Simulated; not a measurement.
# Calculated with an electronic-structure code: AlBW, single run

The command:

```bash
dft run input.yaml --threads 1 --pin off --max-ram 2560MiB --backend cpu --events-out ev --progress --plain --runs-dir out
```

Input:

```yaml
crystal:
  lattice:
    - [3.19413, 0.0, 0.0]
    - [1.597065, -6.936727, 0.0]
    - [0.0, 0.0, -3.094762]
  atoms:
    - { symbol: W, position: [0.91002, 0.17996, 0.75] }
    - { symbol: W, position: [0.08998, 0.82004, 0.25] }
    - { symbol: Al, position: [0.30058, 0.39884, 0.25] }
    - { symbol: Al, position: [0.69942, 0.60116, 0.75] }
    - { symbol: B, position: [0.4645, 0.071, 0.25] }
    - { symbol: B, position: [0.5355, 0.929, 0.75] }
  symmetry: { tolerance: 0.0003 }
kpoints:
  mp_grid: { grid: [6, 6, 6], shift: [0, 0, 0] }
magnetization:
  spin_polarized: false
scf:
  occupations: { method: tetrahedron_uncorrected }
hamiltonian:
  pseudopotentials: { kind: paw }
  xc: pbe
basis:
  ecutwfc: 420
output:
  forces: true
  stress: true
  eigenvalues: true
accuracy: high
```

Origin of the cell: a database entry, scaled a little.

Output (shortened):

```
Pseudopotentials: kind: paw
Pseudopotential: W, paw, valence charge 14, recommended cutoff 420 eV (normal), W.paw
Pseudopotential: Al, paw, valence charge 3, recommended cutoff 420 eV (normal), Al.paw
Pseudopotential: B, paw, valence charge 3, recommended cutoff 420 eV (normal), B.paw
Functional definition: PBE
  exchange = pbe_x(kappa = kappa, mu = beta*pi^2/3)
  correlation = pbe_c(beta = beta)
Crystal: 6 atoms, lattice volume = 68.570 Å³
Basis set: ecut = 420 eV, 1325 PW (Γ), exchange–correlation on 50×108×50 points (8 copies of the dense FFT grid, shifted against one another)
Bands: 26, of which v1, the nominal top of the filled ones, is band 20 counted from 1 (19 counted from 0)
Symmetry: 8 space group operations
Space group: Cmcm (ITA 63), of the structure as read, at distance tolerance 1.2e-3 Å
[… 7 lines left out …]
Initial density: superposition of atomic densities (neutral atoms: chi_scale 0, normalization atom), corrected by the library's trained network
Functional: x = pbe(κ = 0.804, μ = 0.219515), c = pbe(β = 0.066725)
SCF iter   1: F=—  HF=-22158.209840 eV  Δρ=3.12e-3  dr2=6.93e-3
SCF iter   2: F=—  HF=-22158.209535 eV  Δρ=1.81e-3  dr2=3.00e-3  defer=49
SCF iter   3: F=—  HF=-22158.209318 eV  Δρ=2.23e-4  dr2=3.03e-5  defer=76
SCF iter   4: F=—  HF=-22158.209362 eV  Δρ=9.29e-5  dr2=3.77e-6  defer=78
SCF iter   5: F=—  HF=-22158.209361 eV  Δρ=1.80e-5  dr2=4.80e-7  defer=78
SCF iter   6: F=-22158.209361 eV  HF=-22158.209361 eV  Δρ=4.48e-6  dr2=3.31e-8
SCF iter   7: F=—  HF=-22158.209361 eV  Δρ=5.65e-7  dr2=4.64e-10  defer=78
SCF iter   8: F=-22158.209361 eV  HF=-22158.209361 eV  Δρ=1.05e-7  dr2=1.04e-11
SCF 1 converged in 8 iterations: F = -22158.209361 eV  dr2 = 1.04e-11
SCF converged after 8 iterations
Free energy (F): -22158.209361 eV
Harris-Foulkes:  -22158.209361 eV  (|F-HF|=1.82e-11)
Internal energy: -22158.209130 eV  (E = F + TS)
E sigma→0 (E₀):  -22158.209361 eV
Entropy (-TS):   -0.000232 eV (-0.039 meV/atom)
Fermi energy:    17.101931 eV
--- Per-component energies (eV) ---
  E_band       = -204.494080
  E_kinetic    = 1059.136105
  E_local      = -2412.057743  (includes V_loc(G=0)·N_el)
  E_nonlocal   = 43.977400
  E_hartree    = 994.678957
  E_xc         = -683.892374
  E_vxc        = -620.135461  (∫ρ·V_xc dr)
  E_paw        = -18218.491220  (= ΣΔE_a)
  E_vpaw       = -264.772263  (= ΣTr[D̂ρ^β])
  E_aug_tail   = -0.000119  (compensation charges beyond the density's cutoff)
  E_ewald      = -2941.560135
  E_smearing   = -0.000232  (= −TS)
  Σ components = -22158.209361   (vs F -22158.209361, Δ=0.00e0)
--- Forces (eV/Å), atoms counted from 1 ---
  atom   1  W      0.000000    -0.086410     0.000000
  atom   2  W      0.000000     0.086410     0.000000
  atom   3  Al     0.000000    -0.186586     0.000000
  atom   4  Al     0.000000     0.186586     0.000000
  atom   5  B      0.000000     0.256780     0.000000
  atom   6  B      0.000000    -0.256780     0.000000
  max |Σ_I F_I| component: 0.00e0 eV/Å
--- Stress (GPa, compression-positive) ---
        6.906146       0.000000       0.000000
        0.000000       5.452434       0.000000
        0.000000       0.000000       7.539748
  P = ⅓ Tr σ = 6.6328 GPa (66.328 kbar)
```

Caveats: no moments, though an odd count or open d shells may carry them; no spin-orbit coupling, though heavy elements are present; the k mesh is coarse if the cell is a metal.

The run took 5.9 s of wall time on 1 CPU thread(s) of a shared host, from the program's own first density.
